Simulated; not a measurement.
Ba2H3I: input, output and frames of a trajectory

The calculation used DFT PBE, scalar-relativistic, plane waves, PAW. Cutoff 420 eV, shifted (0.5, 0.5, 0.0 steps) 2×2×1 k-points, Fermi–Dirac smearing of 0.22 eV. The mesh is coarse. No spin polarisation.

18 atoms, starting at 1.10 times the perfect crystal's volume (space group P-3m1, the cell as given, not relaxed at this level); Langevin thermostat at 2600 K (friction 0.005 fs⁻¹), fixed cell; 30 steps of 0.5 fs. The run is short and not equilibrated.

Self-consistency was reached.

Time: 78 s on 4 threads of Intel(R) Xeon(R) Platinum 8259CL CPU @ 2.50GHz (Skylake/Cascade Lake), on a shared host, peak memory 0.98 GiB.

Command:
```bash
dft run input.yaml --threads 4 --pin off --max-ram 5120MiB --backend cpu --events-out ev --progress --plain --runs-dir out
```

Input:
```yaml
crystal:
  lattice:
    - [-7.0242582777, -4.0554574075, 0.0]
    - [7.0242582777, -4.0554574074, 0.0]
    - [0.0, 0.0, 8.3816542644]
  atoms:
    - { symbol: Ba, position: [0.3333333333, 0.3333333333, 0.68471938] }
    - { symbol: Ba, position: [1.0, 0.6666666667, 0.68471938] }
    - { symbol: Ba, position: [0.6666666667, 0.0, 0.68471938] }
    - { symbol: Ba, position: [0.3333333333, 1.0, 0.31528062] }
    - { symbol: Ba, position: [1.0, 0.3333333333, 0.31528062] }
    - { symbol: Ba, position: [0.6666666667, 0.6666666667, 0.31528062] }
    - { symbol: H, position: [0.3333333333, 0.3333333333, 0.35610052] }
    - { symbol: H, position: [1.0, 0.6666666667, 0.35610052] }
    - { symbol: H, position: [0.6666666667, 0.0, 0.35610052] }
    - { symbol: H, position: [0.3333333333, 1.0, 0.64389948] }
    - { symbol: H, position: [1.0, 0.3333333333, 0.64389948] }
    - { symbol: H, position: [0.6666666667, 0.6666666667, 0.64389948] }
    - { symbol: H, position: [0.6666666667, 0.3333333333, 0.5] }
    - { symbol: H, position: [0.3333333333, 0.6666666667, 0.5] }
    - { symbol: H, position: [0.0, 0.0, 0.5] }
    - { symbol: I, position: [0.6666666667, 0.3333333333, 0.0] }
    - { symbol: I, position: [0.3333333333, 0.6666666667, 0.0] }
    - { symbol: I, position: [0.0, 0.0, 0.0] }
basis:
  ecutwfc: 420
kpoints:
  mp_grid: { grid: [2, 2, 1], shift: [0.5, 0.5, 0.0] }
hamiltonian:
  xc: pbe
scf:
  occupations: { method: fermi_dirac, width: 0.2241 }
  lower_state_search: "off"
  convergence: { dr2_threshold: 1.0e-07 }
output:
  forces: true
  stress: true
md:
  timestep: 0.5
  n_steps: 30
  ensemble: nvt_langevin
  temperature: 2600.0
  initial_velocities: maxwell_boltzmann
  seed: 53503
  friction: 0.005
```

Output (its end):
```
...
SCF converged after 6 iterations
Free energy (F): -58392.375326 eV
Harris-Foulkes:  -58392.375326 eV  (|F-HF|=5.85e-9)
Internal energy: -58392.357484 eV  (E = F + TS)
E sigma→0 (E₀):  -58392.366405 eV
Entropy (-TS):   -0.017842 eV (-0.991 meV/atom)
Fermi energy:    6.354879 eV
--- Per-component energies (eV) ---
  E_band       = -1618.323766
  E_kinetic    = 1690.779845
  E_local      = -9068.995000  (includes V_loc(G=0)·N_el)
  E_nonlocal   = 81.932283
  E_hartree    = 4226.914128
  E_xc         = -1473.111532
  E_vxc        = -1303.118254  (∫ρ·V_xc dr)
  E_paw        = -45809.408781  (= ΣΔE_a)
  E_vpaw       = -1472.740001  (= ΣTr[D̂ρ^β])
  E_aug_tail   = -0.010319  (compensation charges beyond the density's cutoff)
  E_ewald      = -8040.458108
  E_smearing   = -0.017842  (= −TS)
  E_closure    = -0.000000  (closes the sum)
  Σ components = -58392.375326   (vs F -58392.375326, Δ=0.00e0)
--- Forces (eV/Å), atoms counted from 1 ---
  atom   1  Ba    -0.15802674     0.12498907     0.45710875
  atom   2  Ba     0.31101278     0.39970057     0.11619272
  atom   3  Ba     0.18018344     0.41392416     0.04792848
  atom   4  Ba    -0.07347831    -0.23824787    -1.26869064
  atom   5  Ba     0.23611669     1.42687512    -1.26356171
  atom   6  Ba    -0.79286810     0.22277249    -0.08999508
  atom   7  H      0.29268894    -0.20699676    -0.04864077
  atom   8  H      0.07779086     0.11686547     0.15217446
  atom   9  H      0.64334546     0.26141119     0.52752280
  atom  10  H      0.03222219    -0.34696099     0.54881931
  atom  11  H     -0.78650349    -0.46302394    -0.57144528
  atom  12  H      0.26050438    -0.54783385    -0.42663858
  atom  13  H     -0.11856801     0.08046110     0.46143589
  atom  14  H     -0.10054467    -1.51352081     1.20414597
  atom  15  H     -0.25180808     0.00666330     0.76843396
  atom  16  I      0.25657462     0.14251280     0.00046866
  atom  17  I      0.10880354     0.16807147    -0.26396012
  atom  18  I     -0.11750393    -0.04769904    -0.35142481
  max |Σ_I F_I| component: 1.26e-4 eV/Å
--- Stress (GPa, compression-positive) ---
       -1.307405      -0.305125      -0.080380
       -0.305125      -0.168855      -0.556936
       -0.080380      -0.556936      -1.335589
  P = ⅓ Tr σ = -0.9373 GPa (-9.373 kbar)
--- MD trajectory: 30 steps, t = 0.0 → 15.0 fs ---
  final state: T = 1802.1 K   F+E_penalty+E_count = -58392.37532625 eV   E_kin = 4.193026 eV
```

Frames along the run (Å, eV/Å; dE is the potential energy from the first frame):

```xyz
18
Lattice="-7.024 -4.055 0.000 7.024 -4.055 0.000 0.000 0.000 8.382" Properties=species:S:1:pos:R:3:forces:R:3 pbc="T T T" time_fs=0.00 dE_eV=0.0000 T_K=2456
Ba    0.000   -2.704    5.739    0.000   -0.001   -0.145
Ba   -2.341   -6.759    5.739    0.000   -0.001   -0.145
Ba   -4.683   -2.704    5.739    0.000   -0.001   -0.145
Ba    4.683   -5.407    2.643    0.000    0.001    0.145
Ba   -4.683   -5.407    2.643    0.000    0.001    0.145
Ba    0.000   -5.407    2.643    0.000    0.001    0.145
H     0.000   -2.704    2.985    0.000   -0.004    0.103
H    -2.341   -6.759    2.985    0.000   -0.004    0.103
H    -4.683   -2.704    2.985    0.000   -0.004    0.103
H     4.683   -5.407    5.397    0.000    0.004   -0.103
H    -4.683   -5.407    5.397    0.000    0.004   -0.103
H     0.000   -5.407    5.397    0.000    0.004   -0.103
H    -2.341   -4.055    4.191    0.000    0.000    0.000
H     2.341   -4.055    4.191    0.000    0.000    0.000
H     0.000    0.000    4.191    0.000    0.000    0.000
I    -2.341   -4.055    0.000    0.000    0.000    0.000
I     2.341   -4.055    0.000    0.000    0.000    0.000
I     0.000    0.000    0.000    0.000    0.000    0.000
18
Lattice="-7.024 -4.055 0.000 7.024 -4.055 0.000 0.000 0.000 8.382" Properties=species:S:1:pos:R:3:forces:R:3 pbc="T T T" time_fs=1.50 dE_eV=0.0680 T_K=2442
Ba    0.003   -2.698    5.731    0.029    0.063   -0.112
Ba   -2.345   -6.755    5.741    0.004    0.113   -0.142
Ba   -4.690   -2.712    5.739    0.008    0.041   -0.133
Ba    4.682   -5.396    2.656    0.018    0.019    0.017
Ba   -4.682   -5.410    2.641    0.041    0.019    0.129
Ba    0.014   -5.409    2.634   -0.100    0.028    0.103
H    -0.004   -2.643    3.001    0.010   -0.100    0.102
H    -2.287   -6.748    2.957   -0.060   -0.017    0.127
H    -4.741   -2.729    2.934    0.133    0.088    0.201
H     4.682   -5.307    5.363    0.004   -0.193   -0.066
H    -4.600   -5.350    5.483   -0.147   -0.058   -0.182
H    -0.033   -5.352    5.431    0.102   -0.078   -0.155
H    -2.328   -4.074    4.116   -0.020    0.084    0.062
H     2.387   -3.943    4.145   -0.047   -0.048    0.037
H     0.047    0.022    4.078    0.015    0.007    0.120
I    -2.350   -4.052   -0.003    0.019    0.027   -0.025
I     2.336   -4.069    0.001    0.001    0.012   -0.029
I     0.004   -0.001    0.008   -0.009   -0.006   -0.055
18
Lattice="-7.024 -4.055 0.000 7.024 -4.055 0.000 0.000 0.000 8.382" Properties=species:S:1:pos:R:3:forces:R:3 pbc="T T T" time_fs=2.50 dE_eV=0.1662 T_K=2320
Ba    0.005   -2.694    5.726    0.039    0.104   -0.078
Ba   -2.347   -6.753    5.742    0.010    0.202   -0.123
Ba   -4.695   -2.717    5.739    0.013    0.081   -0.111
Ba    4.682   -5.389    2.666    0.026    0.024   -0.070
Ba   -4.682   -5.411    2.640    0.067    0.047    0.098
Ba    0.023   -5.411    2.629   -0.174    0.044    0.072
H    -0.010   -2.607    3.011    0.024   -0.157    0.106
H    -2.259   -6.749    2.945   -0.083   -0.015    0.139
H    -4.780   -2.737    2.908    0.227    0.126    0.251
H     4.682   -5.248    5.347    0.008   -0.318   -0.052
H    -4.546   -5.306    5.542   -0.237   -0.122   -0.234
H    -0.055   -5.316    5.455    0.158   -0.136   -0.193
H    -2.321   -4.085    4.067   -0.031    0.128    0.099
H     2.418   -3.876    4.115   -0.080   -0.074    0.069
H     0.081    0.032    4.007    0.015    0.010    0.199
I    -2.355   -4.049   -0.006    0.032    0.044   -0.036
I     2.333   -4.078    0.002    0.002    0.021   -0.046
I     0.007   -0.002    0.013   -0.015   -0.009   -0.088
18
Lattice="-7.024 -4.055 0.000 7.024 -4.055 0.000 0.000 0.000 8.382" Properties=species:S:1:pos:R:3:forces:R:3 pbc="T T T" time_fs=4.00 dE_eV=0.3797 T_K=2404
Ba    0.006   -2.688    5.718    0.049    0.162   -0.013
Ba   -2.351   -6.750    5.744    0.025    0.371   -0.084
Ba   -4.702   -2.727    5.738    0.020    0.157   -0.074
Ba    4.681   -5.379    2.680    0.031    0.026   -0.201
Ba   -4.682   -5.413    2.639    0.104    0.105    0.022
Ba    0.037   -5.414    2.621   -0.298    0.072    0.020
H    -0.019   -2.563    3.034    0.042   -0.217    0.100
H    -2.226   -6.757    2.929   -0.095   -0.002    0.157
H    -4.839   -2.738    2.871    0.383    0.153    0.317
H     4.677   -5.162    5.330    0.019   -0.522   -0.048
H    -4.465   -5.242    5.619   -0.353   -0.227   -0.293
H    -0.077   -5.258    5.488    0.211   -0.241   -0.246
H    -2.318   -4.098    3.998   -0.047    0.184    0.154
H     2.458   -3.779    4.068   -0.121   -0.123    0.130
H     0.140    0.046    3.907   -0.006    0.011    0.315
I    -2.363   -4.047   -0.010    0.054    0.071   -0.046
I     2.327   -4.091    0.004    0.007    0.036   -0.072
I     0.010   -0.004    0.020   -0.025   -0.016   -0.136
18
Lattice="-7.024 -4.055 0.000 7.024 -4.055 0.000 0.000 0.000 8.382" Properties=species:S:1:pos:R:3:forces:R:3 pbc="T T T" time_fs=5.50 dE_eV=0.6702 T_K=2296
Ba    0.008   -2.681    5.710    0.043    0.212    0.060
Ba   -2.356   -6.747    5.746    0.054    0.572   -0.029
Ba   -4.708   -2.737    5.737    0.020    0.246   -0.035
Ba    4.681   -5.369    2.695    0.029    0.025   -0.337
Ba   -4.681   -5.415    2.638    0.144    0.189   -0.095
Ba    0.051   -5.416    2.614   -0.436    0.114   -0.034
H    -0.029   -2.526    3.061    0.063   -0.257    0.088
H    -2.206   -6.759    2.918   -0.081    0.002    0.172
H    -4.891   -2.733    2.836    0.549    0.158    0.376
H     4.668   -5.079    5.313    0.030   -0.744   -0.052
H    -4.383   -5.181    5.688   -0.452   -0.333   -0.341
H    -0.099   -5.204    5.522    0.254   -0.346   -0.298
H    -2.312   -4.104    3.927   -0.066    0.229    0.213
H     2.493   -3.681    4.008   -0.158   -0.204    0.222
H     0.203    0.063    3.817   -0.047    0.008    0.427
I    -2.371   -4.045   -0.014    0.077    0.100   -0.051
I     2.321   -4.104    0.007    0.014    0.053   -0.102
I     0.014   -0.004    0.028   -0.036   -0.024   -0.182
18
Lattice="-7.024 -4.055 0.000 7.024 -4.055 0.000 0.000 0.000 8.382" Properties=species:S:1:pos:R:3:forces:R:3 pbc="T T T" time_fs=7.00 dE_eV=1.0148 T_K=2252
Ba    0.011   -2.675    5.702    0.019    0.251    0.135
Ba   -2.361   -6.743    5.748    0.091    0.745    0.028
Ba   -4.714   -2.746    5.736    0.018    0.324    0.003
Ba    4.680   -5.358    2.711    0.029    0.011   -0.469
Ba   -4.681   -5.417    2.638    0.187    0.316   -0.265
Ba    0.064   -5.419    2.606   -0.588    0.174   -0.091
H    -0.032   -2.503    3.081    0.067   -0.275    0.081
H    -2.189   -6.759    2.913   -0.060    0.001    0.189
H    -4.945   -2.729    2.800    0.730    0.150    0.433
H     4.660   -5.022    5.306    0.029   -0.916   -0.069
H    -4.310   -5.129    5.748   -0.530   -0.430   -0.380
H    -0.129   -5.160    5.556    0.298   -0.436   -0.345
H    -2.308   -4.103    3.859   -0.086    0.262    0.272
H     2.523   -3.588    3.928   -0.175   -0.344    0.363
H     0.264    0.075    3.739   -0.105    0.003    0.533
I    -2.379   -4.043   -0.019    0.099    0.128   -0.053
I     2.314   -4.118    0.009    0.025    0.069   -0.136
I     0.017   -0.004    0.036   -0.048   -0.034   -0.228
18
Lattice="-7.024 -4.055 0.000 7.024 -4.055 0.000 0.000 0.000 8.382" Properties=species:S:1:pos:R:3:forces:R:3 pbc="T T T" time_fs=8.00 dE_eV=1.2299 T_K=2062
Ba    0.013   -2.671    5.696   -0.003    0.266    0.181
Ba   -2.365   -6.740    5.750    0.112    0.810    0.058
Ba   -4.718   -2.753    5.735    0.024    0.373    0.026
Ba    4.681   -5.352    2.722    0.030   -0.007   -0.558
Ba   -4.681   -5.419    2.638    0.210    0.432   -0.399
Ba    0.073   -5.421    2.601   -0.679    0.212   -0.122
H    -0.033   -2.492    3.094    0.070   -0.282    0.072
H    -2.180   -6.761    2.914   -0.043    0.013    0.198
H    -4.965   -2.723    2.780    0.812    0.139    0.466
H     4.652   -5.002    5.297    0.025   -0.966   -0.057
H    -4.272   -5.099    5.787   -0.563   -0.494   -0.404
H    -0.145   -5.139    5.576    0.317   -0.478   -0.372
H    -2.307   -4.093    3.821   -0.095    0.266    0.308
H     2.538   -3.528    3.873   -0.177   -0.474    0.478
H     0.292    0.076    3.699   -0.134    0.010    0.589
I    -2.385   -4.042   -0.021    0.117    0.141   -0.052
I     2.310   -4.127    0.010    0.034    0.081   -0.158
I     0.019   -0.004    0.041   -0.056   -0.040   -0.254
18
Lattice="-7.024 -4.055 0.000 7.024 -4.055 0.000 0.000 0.000 8.382" Properties=species:S:1:pos:R:3:forces:R:3 pbc="T T T" time_fs=9.50 dE_eV=1.5142 T_K=1930
Ba    0.015   -2.664    5.688   -0.042    0.275    0.249
Ba   -2.370   -6.735    5.751    0.129    0.841    0.093
Ba   -4.725   -2.762    5.735    0.047    0.445    0.050
Ba    4.683   -5.343    2.738    0.023   -0.048   -0.693
Ba   -4.680   -5.421    2.639    0.230    0.644   -0.620
Ba    0.087   -5.425    2.593   -0.773    0.240   -0.148
H    -0.043   -2.493    3.112    0.100   -0.272    0.050
H    -2.178   -6.763    2.933    0.001    0.039    0.198
H    -4.967   -2.719    2.747    0.851    0.151    0.510
H     4.639   -4.994    5.276    0.020   -0.950   -0.001
H    -4.230   -5.063    5.843   -0.591   -0.584   -0.437
H    -0.166   -5.110    5.602    0.335   -0.539   -0.407
H    -2.311   -4.065    3.783   -0.107    0.250    0.352
H     2.557   -3.442    3.800   -0.175   -0.721    0.669
H     0.326    0.078    3.643   -0.169    0.023    0.658
I    -2.392   -4.039   -0.025    0.143    0.152   -0.045
I     2.303   -4.141    0.012    0.049    0.100   -0.188
I     0.023   -0.003    0.048   -0.071   -0.045   -0.289
18
Lattice="-7.024 -4.055 0.000 7.024 -4.055 0.000 0.000 0.000 8.382" Properties=species:S:1:pos:R:3:forces:R:3 pbc="T T T" time_fs=11.00 dE_eV=1.7671 T_K=1982
Ba    0.017   -2.657    5.680   -0.077    0.281    0.326
Ba   -2.377   -6.730    5.753    0.167    0.791    0.115
Ba   -4.730   -2.771    5.734    0.078    0.479    0.065
Ba    4.685   -5.333    2.754    0.009   -0.104   -0.837
Ba   -4.680   -5.424    2.639    0.234    0.901   -0.858
Ba    0.099   -5.429    2.585   -0.827    0.254   -0.158
H    -0.061   -2.501    3.135    0.147   -0.251    0.008
H    -2.169   -6.773    2.956    0.026    0.080    0.198
H    -4.956   -2.715    2.730    0.848    0.172    0.539
H     4.627   -5.009    5.253    0.014   -0.850    0.096
H    -4.192   -5.043    5.906   -0.633   -0.616   -0.474
H    -0.171   -5.083    5.619    0.329   -0.606   -0.431
H    -2.316   -4.039    3.755   -0.120    0.214    0.388
H     2.567   -3.370    3.737   -0.151   -1.004    0.872
H     0.355    0.078    3.599   -0.198    0.032    0.712
I    -2.400   -4.035   -0.028    0.173    0.157   -0.030
I     2.296   -4.156    0.015    0.066    0.119   -0.213
I     0.026   -0.003    0.055   -0.084   -0.047   -0.317
18
Lattice="-7.024 -4.055 0.000 7.024 -4.055 0.000 0.000 0.000 8.382" Properties=species:S:1:pos:R:3:forces:R:3 pbc="T T T" time_fs=12.50 dE_eV=1.9446 T_K=1923
Ba    0.018   -2.650    5.672   -0.112    0.252    0.398
Ba   -2.384   -6.726    5.754    0.213    0.673    0.116
Ba   -4.736   -2.781    5.732    0.113    0.483    0.065
Ba    4.688   -5.323    2.770   -0.019   -0.154   -1.004
Ba   -4.679   -5.427    2.639    0.231    1.168   -1.073
Ba    0.111   -5.433    2.578   -0.845    0.245   -0.146
H    -0.086   -2.505    3.156    0.215   -0.241   -0.033
H    -2.163   -6.773    2.985    0.050    0.101    0.190
H    -4.927   -2.708    2.733    0.795    0.200    0.551
H     4.616   -5.049    5.221    0.011   -0.675    0.254
H    -4.167   -5.042    5.963   -0.678   -0.606   -0.511
H    -0.162   -5.073    5.620    0.310   -0.624   -0.439
H    -2.322   -4.018    3.736   -0.126    0.174    0.417
H     2.581   -3.317    3.684   -0.129   -1.278    1.055
H     0.381    0.080    3.571   -0.220    0.036    0.747
I    -2.408   -4.032   -0.033    0.205    0.156   -0.015
I     2.289   -4.170    0.018    0.083    0.138   -0.234
I     0.028   -0.004    0.062   -0.097   -0.047   -0.338
18
Lattice="-7.024 -4.055 0.000 7.024 -4.055 0.000 0.000 0.000 8.382" Properties=species:S:1:pos:R:3:forces:R:3 pbc="T T T" time_fs=13.50 dE_eV=2.0112 T_K=1860
Ba    0.019   -2.645    5.668   -0.132    0.209    0.438
Ba   -2.389   -6.723    5.755    0.249    0.571    0.114
Ba   -4.739   -2.788    5.731    0.139    0.461    0.059
Ba    4.689   -5.316    2.780   -0.041   -0.188   -1.115
Ba   -4.678   -5.428    2.639    0.229    1.297   -1.172
Ba    0.119   -5.436    2.574   -0.837    0.236   -0.129
H    -0.100   -2.510    3.166    0.254   -0.228   -0.054
H    -2.161   -6.769    3.006    0.064    0.110    0.181
H    -4.905   -2.706    2.745    0.746    0.223    0.545
H     4.607   -5.084    5.201    0.015   -0.545    0.374
H    -4.156   -5.052    6.002   -0.719   -0.563   -0.538
H    -0.151   -5.076    5.611    0.294   -0.605   -0.437
H    -2.329   -3.999    3.724   -0.127    0.140    0.436
H     2.589   -3.299    3.657   -0.116   -1.401    1.135
H     0.399    0.086    3.563   -0.235    0.027    0.761
I    -2.413   -4.030   -0.037    0.228    0.154   -0.006
I     2.284   -4.180    0.019    0.093    0.149   -0.247
I     0.029   -0.004    0.066   -0.104   -0.047   -0.346
18
Lattice="-7.024 -4.055 0.000 7.024 -4.055 0.000 0.000 0.000 8.382" Properties=species:S:1:pos:R:3:forces:R:3 pbc="T T T" time_fs=15.00 dE_eV=2.0397 T_K=1802
Ba    0.020   -2.637    5.663   -0.158    0.125    0.457
Ba   -2.397   -6.719    5.757    0.311    0.400    0.116
Ba   -4.743   -2.800    5.729    0.180    0.414    0.048
Ba    4.691   -5.305    2.794   -0.073   -0.238   -1.269
Ba   -4.678   -5.431    2.638    0.236    1.427   -1.264
Ba    0.130   -5.441    2.569   -0.793    0.223   -0.090
H    -0.112   -2.520    3.164    0.293   -0.207   -0.049
H    -2.153   -6.761    3.050    0.078    0.117    0.152
H    -4.865   -2.705    2.761    0.643    0.261    0.528
H     4.580   -5.153    5.176    0.032   -0.347    0.549
H    -4.150   -5.083    6.044   -0.787   -0.463   -0.571
H    -0.125   -5.091    5.594    0.261   -0.548   -0.427
H    -2.343   -3.962    3.708   -0.119    0.080    0.461
H     2.595   -3.291    3.623   -0.101   -1.514    1.204
H     0.428    0.095    3.569   -0.252    0.007    0.768
I    -2.421   -4.027   -0.042    0.257    0.143    0.000
I     2.278   -4.194    0.022    0.109    0.168   -0.264
I     0.031   -0.006    0.073   -0.118   -0.048   -0.351
```